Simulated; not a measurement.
Relaxing SnCl₄

Computed with DFT PBE, scalar-relativistic, plane waves, PAW.

The start is a database structure of SnCl₄, space group P2_1/c (No. 14).

The final relaxation ran on this input, with the default PAW datasets:

```yaml
crystal:
  lattice:
    - [10.9754853018, 0.0, -0.1736707855]
    - [0.0, 7.37710871, 0.0]
    - [-2.668485438, 0.0, 10.8096754766]
  atoms:
    - { symbol: Sn, position: [0.2519678729, 0.9269807424, 0.1410007011] }
    - { symbol: Sn, position: [0.7480321271, 0.4269807424, 0.3589992989] }
    - { symbol: Sn, position: [0.7480321271, 0.0730192576, 0.8589992989] }
    - { symbol: Sn, position: [0.2519678729, 0.5730192576, 0.6410007011] }
    - { symbol: Cl, position: [0.2995242914, 0.0734163894, 0.9744127709] }
    - { symbol: Cl, position: [0.7004757086, 0.5734163894, 0.5255872291] }
    - { symbol: Cl, position: [0.7004757086, 0.9265836106, 0.0255872291] }
    - { symbol: Cl, position: [0.2995242914, 0.4265836106, 0.4744127709] }
    - { symbol: Cl, position: [0.4268595016, 0.5695210588, 0.8099178404] }
    - { symbol: Cl, position: [0.5731404984, 0.0695210588, 0.6900821596] }
    - { symbol: Cl, position: [0.5731404984, 0.4304789412, 0.1900821596] }
    - { symbol: Cl, position: [0.4268595016, 0.9304789412, 0.3099178404] }
    - { symbol: Cl, position: [0.1936107308, 0.8699724855, 0.5866666816] }
    - { symbol: Cl, position: [0.8063892692, 0.3699724855, 0.9133333184] }
    - { symbol: Cl, position: [0.8063892692, 0.1300275145, 0.4133333184] }
    - { symbol: Cl, position: [0.1936107308, 0.6300275145, 0.0866666816] }
    - { symbol: Cl, position: [0.086941813, 0.4238856317, 0.6940126289] }
    - { symbol: Cl, position: [0.913058187, 0.9238856317, 0.8059873711] }
    - { symbol: Cl, position: [0.913058187, 0.5761143683, 0.3059873711] }
    - { symbol: Cl, position: [0.086941813, 0.0761143683, 0.1940126289] }
basis:
  ecutwfc: 420
kpoints:
  mp_grid: { grid: [2, 4, 2] }
hamiltonian:
  xc: pbe
scf:
  occupations: { method: gaussian, width: 0.02 }
output:
  forces: true
  stress: true
  eigenvalues: true
relax:
  adjacent_minimum: "off"
  f_tol: 0.01
  max_steps: 80
  cell: { stress_tol: 0.05 }
```

Launched as:

```bash
dft run input.yaml --threads 4 --pin off --max-ram 10240MiB --backend cpu --events-out ev --progress --plain --runs-dir out
```

Time: 24 s on 4 threads of Intel(R) Xeon(R) 6975P-C (Granite Rapids), on a shared host, peak memory 2.5 GiB.

The program printed at the end:

```
SCF converged after 5 iterations
Free energy (F): -41387.677035 eV
Harris-Foulkes:  -41387.677035 eV  (|F-HF|=1.46e-11)
Internal energy: -41387.677035 eV  (E = F + TS)
E sigma→0 (E₀):  -41387.677035 eV
Fermi energy:    -0.430048 eV
--- Per-component energies (eV) ---
  E_band       = -1697.781793
  E_kinetic    = 3304.988232
  E_local      = -13966.769813  (includes V_loc(G=0)·N_el)
  E_nonlocal   = 335.487425
  E_hartree    = 6175.183676
  E_xc         = -3222.603659
  E_vxc        = -2309.253832  (∫ρ·V_xc dr)
  E_paw        = -27120.408481  (= ΣΔE_a)
  E_vpaw       = -1412.601935  (= ΣTr[D̂ρ^β])
  E_aug_tail   = 0.001458  (compensation charges beyond the density's cutoff)
  E_ewald      = -6893.555872
  E_smearing   =  0.000000  (= −TS)
  E_closure    =  0.000000  (closes the sum)
  Σ components = -41387.677035   (vs F -41387.677035, Δ=0.00e0)
--- Forces (eV/Å), atoms counted from 1 ---
  atom   1  Sn     0.00028901    -0.00416674     0.00312194
  atom   2  Sn    -0.00028901    -0.00416674    -0.00312194
  atom   3  Sn    -0.00028901     0.00416674    -0.00312194
  atom   4  Sn     0.00028901     0.00416674     0.00312194
  atom   5  Cl     0.00169433     0.00099740    -0.00328749
  atom   6  Cl    -0.00169433     0.00099740     0.00328749
  atom   7  Cl    -0.00169433    -0.00099740     0.00328749
  atom   8  Cl     0.00169433    -0.00099740    -0.00328749
  atom   9  Cl     0.00086453     0.00126999    -0.00064108
  atom  10  Cl    -0.00086453     0.00126999     0.00064108
  atom  11  Cl    -0.00086453    -0.00126999     0.00064108
  atom  12  Cl     0.00086453    -0.00126999    -0.00064108
  atom  13  Cl     0.00028953    -0.00205375     0.00119586
  atom  14  Cl    -0.00028953    -0.00205375    -0.00119586
  atom  15  Cl    -0.00028953     0.00205375    -0.00119586
  atom  16  Cl     0.00028953     0.00205375     0.00119586
  atom  17  Cl    -0.00320592    -0.00177157     0.00148695
  atom  18  Cl     0.00320592    -0.00177157    -0.00148695
  atom  19  Cl     0.00320592     0.00177157    -0.00148695
  atom  20  Cl    -0.00320592     0.00177157     0.00148695
  max |Σ_I F_I| component: 6.51e-19 eV/Å
--- Stress (GPa, compression-positive) ---
        0.018733       0.000000      -0.008134
        0.000000      -0.001762       0.000000
       -0.008134       0.000000       0.004363
  P = ⅓ Tr σ = 0.0071 GPa (0.071 kbar)
--- Relaxed structure (1 steps of the walk, 1 accepted, 1 SCFs on fresh bases) ---
  F+E_penalty+E_count = -41387.67703538 eV   max|allowed force component| = 4.167e-3 eV/Å   (the final SCF, on the basis selected at the relaxed cell)
  cell:  # Å, volume = 871.8119 Å³
    - [10.975485, 0.0, -0.173671]
    - [0.0, 7.37710871, 0.0]
    - [-2.668485, 0.0, 10.809675]
  atoms:
    - { symbol: Sn, position: [0.251968, 0.926981, 0.141001] }
    - { symbol: Sn, position: [0.748032, 0.426981, 0.358999] }
    - { symbol: Sn, position: [0.748032, 0.073019, 0.858999] }
    - { symbol: Sn, position: [0.251968, 0.573019, 0.641001] }
    - { symbol: Cl, position: [0.299524, 0.073416, 0.974413] }
    - { symbol: Cl, position: [0.700476, 0.573416, 0.525587] }
    - { symbol: Cl, position: [0.700476, 0.926584, 0.025587] }
    - { symbol: Cl, position: [0.299524, 0.426584, 0.474413] }
    - { symbol: Cl, position: [0.426860, 0.569521, 0.809918] }
    - { symbol: Cl, position: [0.573140, 0.069521, 0.690082] }
    - { symbol: Cl, position: [0.573140, 0.430479, 0.190082] }
    - { symbol: Cl, position: [0.426860, 0.930479, 0.309918] }
    - { symbol: Cl, position: [0.193611, 0.869972, 0.586667] }
    - { symbol: Cl, position: [0.806389, 0.369972, 0.913333] }
    - { symbol: Cl, position: [0.806389, 0.130028, 0.413333] }
    - { symbol: Cl, position: [0.193611, 0.630028, 0.086667] }
    - { symbol: Cl, position: [0.086942, 0.423886, 0.694013] }
    - { symbol: Cl, position: [0.913058, 0.923886, 0.805987] }
    - { symbol: Cl, position: [0.913058, 0.576114, 0.305987] }
    - { symbol: Cl, position: [0.086942, 0.076114, 0.194013] }
```

Absolute energies hang on the potentials; compare differences alone.

The result has space group P2_1/c (No. 14). Sn is coordinated by 4 Cl at 2.32 Å; Cl on Wyckoff site e (4 atoms of the primitive cell) is coordinated by 1 Sn at 2.32 Å; Cl on Wyckoff site e (4 atoms of the primitive cell) has 1 Sn at 2.32 Å; Cl on Wyckoff site e (4 atoms of the primitive cell) is coordinated by 1 Sn at 2.32 Å.

Against the elements it lies at -0.986 eV/atom. Energies over the elements count from the elements' standard structures at the same level (Cl₂ as a molecule), with no empirical corrections.

No dispersion correction is applied, so the spacing between layers, chains or molecules is poorly fixed, and with it the volume and density.

A structure relaxed within its symmetry needn't be a true minimum.